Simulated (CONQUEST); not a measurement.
ZrGeS:

```
CELL_PARAMETERS angstrom
3.62600 0.00000 0.00000
0.00000 3.62600 0.00000
0.00000 0.00000 8.01900
ATOMIC_POSITIONS crystal
Zr 0.00128 0.49996 0.28075
Zr 0.49571 0.00004 0.72654
Ge 0.49627 0.49761 0.00347
Ge 0.01601 0.99691 0.99728
S 0.00390 0.50367 0.61634
S 0.49092 0.00351 0.37520
```

The cell isn't the ideal one: atoms moved at random, drawn with an rms of 0.05 Å.

Base run:

| Item | Value |
| --- | --- |
| Program | CONQUEST 1.3 |
| Functional | PBE |
| Potentials or basis | PseudoDojo NC PBE, DZP, multi-site functions of range 5 bohr, grid cutoff 120 Ha |
| k mesh | 7 × 7 × 4 |
| Occupations | fermi-dirac, width 0.05 eV |
| Spin | no spin polarisation |

Its results: band gap on the k mesh none (metal or under the smearing width); pressure -15.0 GPa; largest force 2.764 eV/Å.

Problem. After a change of settings the same cell gave: band gap on the k mesh none (metal or under the smearing width); pressure 5.0 GPa; largest force 0.747 eV/Å. Which change was it?
A. potentials or basis from PseudoDojo NC PBE, DZP, multi-site functions of range 5 bohr, grid cutoff 120 Ha to PseudoDojo NC PBE, DZP, multi-site functions of range 12 bohr, grid cutoff 120 Ha
B. potentials or basis from PseudoDojo NC PBE, DZP, multi-site functions of range 5 bohr, grid cutoff 120 Ha to PseudoDojo NC PBE, DZP, multi-site functions of range 3 bohr, grid cutoff 120 Ha
C. potentials or basis from PseudoDojo NC PBE, DZP, multi-site functions of range 5 bohr, grid cutoff 120 Ha to PseudoDojo NC PBE, DZP, multi-site functions of range 8 bohr, grid cutoff 120 Ha
D. potentials or basis from PseudoDojo NC PBE, DZP, multi-site functions of range 5 bohr, grid cutoff 120 Ha to PseudoDojo NC PBE, DZP, multi-site functions of range 6.5 bohr, grid cutoff 120 Ha

Solution. A.

Caveats: multi-site functions contract the basis, which raises the energy a little and makes forces and stress less exact; the basis of atomic orbitals isn't converged, which shifts pressures, moduli and gaps.

Timing: 6 timed runs behind this (PBE single point) took 68 s to 4.7 min of wall time each (median 2 min), on one thread of AMD EPYC 9R45 (Zen 5). Launch command: `OMP_NUM_THREADS=1 Conquest`. The hosts were shared with other jobs, which can slow a run.
